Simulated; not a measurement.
## Run times of several calculations on Li₂CrO₄

Cell: 42 atoms, space group R-3, a = 8.672 Å, b = 8.672 Å, c = 8.672 Å, α = 107.70°, β = 107.70°, γ = 107.70°.

All runs are DFT with the program on 1 thread of Arm Neoverse V2 (aarch64; 8 cores open to the job, memory cap 3.0 GiB, no GPU), a shared host.

Task: Rank the runs by wall time, shortest first.
A. relaxation of the ions, PBE, 420 eV, 3×3×3 k-points, smearing 0.02 eV
B. single point, PBE, 420 eV, 3×3×3 k-points, smearing 0.02 eV
C. single point at relaxed positions, r2SCAN, 500 eV, 3×3×3 k-points, smearing 0.02 eV

Result: B (77 s, 1.2 GiB), C (2.4 min, 2.1 GiB), A (3.4 min, 1.2 GiB).
